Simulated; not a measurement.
# HgTe (Fm-3m): equation of state

Aim: energy against volume of HgTe in PBE, for its equilibrium volume and stiffness.

Program: an electronic-structure code. These are calculated values, not measurements. Logs are shortened: lines on timing, memory, paths and dates and some standing lists are left out, and cuts for length are marked.

## (1) The crystal as given

The structure is cubic, space group Fm-3m (No. 225). Conventional cell: a = 6.360 Å, b = 6.360 Å, c = 6.360 Å, α = 90.00°, β = 90.00°, γ = 90.00°. Hg (site symmetry m-3m) has 6 Te at 3.18 Å as nearest neighbours. Te (site symmetry m-3m) has 6 Hg at 3.18 Å as nearest neighbours.

Measurements of this composition are mostly on another form, of space group No. 216.

## (2) Equation of state, PBE

Potentials or basis: all-electron LAPW, scalar-relativistic.

This step only gathers the single runs of the series.

What came out:

```
Equilibrium volume : 28.91 Å³/atom (rough: see the caveat)
Bulk modulus       : 47 GPa (rough)
```

Energy against volume, from the lowest point:
```tsv
volume (Å³/atom)	energy (meV/atom)
30.228	0.00
30.871	8.93
31.514	20.53
32.157	34.43
32.801	50.32
33.444	67.89
34.087	86.88
```

Caveat: the minimum lies near or beyond the end of the volumes run. Spin-orbit coupling is left out, which matters for the levels of Hg, Te.

Timing: the PBE equation of state behind this (2 atoms in its input) took 62 s of wall time on one thread of Arm Neoverse V1. The host was shared with other jobs. The program was a development build.
